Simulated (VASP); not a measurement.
Here is a VASP 6.6.1 calculation.

File INCAR:

```
AGGAC    = 0.0          
ALGO     = Normal         # electronic algorithm
EDIFF    = 1E-6           # SCF threshold, eV
EDIFFG   = -0.005         # ionic threshold
ENCUT    = 600            # plane-wave cutoff, eV
GGA      = MK             # functional
IBRION   = 2              # ionic algorithm
ISIF     = 3              # what is computed and relaxed
ISMEAR   = -1             # smearing method
LASPH    = True           # aspherical terms in the spheres
LCHARG   = False          # write CHGCAR
LREAL    = False          # projectors in reciprocal space
LUSE_VDW = True         
LWAVE    = False          # write WAVECAR
NELM     = 80             # most SCF steps
NSW      = 60             # ionic steps
PARAM1   = 0.1234       
PARAM2   = 0.711357     
PREC     = Accurate       # precision mode
SIGMA    = 0.05           # smearing width, eV
ZAB_VDW  = -1.8867
```

KPOINTS

```
k-points
0
Gamma
  8 8 5
```

POSCAR

```
HfS2
1.0
    3.6396641800      0.0000000000      0.0000000000
   -1.8198320900      3.1520416411      0.0000000000
    0.0000000000      0.0000000000      6.0555624700
Hf S
1 2
Direct
    0.0000000000      0.0000000000      0.0000000000
    0.3333333333      0.6666666667      0.2360479500
    0.6666666667      0.3333333333      0.7639520500
```

Potentials or basis: VASP PAW PBE potentials, release 64 (Hf_pv, S).

Launch:

```console
$ cat potpaw_PBE.64/Hf_pv/POTCAR potpaw_PBE.64/S/POTCAR > POTCAR
$ mpirun -np 1 vasp_std > vasp.out
```

**Question.** What does it give for the relaxed cell?

**Answer.** a = 3.614 Å, b = 3.614 Å, c = 5.841 Å, α = 90.00°, β = 90.00°, γ = 120.00°.

**Question.** What does it give for the space group after relaxing (to 0.05 Å)?

**Answer.** P-3m1 (No. 164).

**Question.** Predict the band gap on the k mesh.

**Answer.** 0.96 eV, indirect (least direct gap 1.81 eV).

Forces in eV/Å, atoms in the order of the input:
```
Hf   0.000  0.000  0.000
S    0.000  0.000  0.003
S    0.000  0.000 -0.003
```

Caveat: the PAW data sets were made with another functional, which shifts forces and pressure a little; spin-orbit coupling is left out, which moves the levels of the heavy elements; an odd mesh through Γ misses points on the zone boundary, where band edges often lie.

Cost: the rev-vdW-DF2 cell relaxation behind this (3 atoms in its input) took 7.4 min on one MPI rank of Intel Xeon 6975P-C (Granite Rapids). The host was shared, so the time is rough.
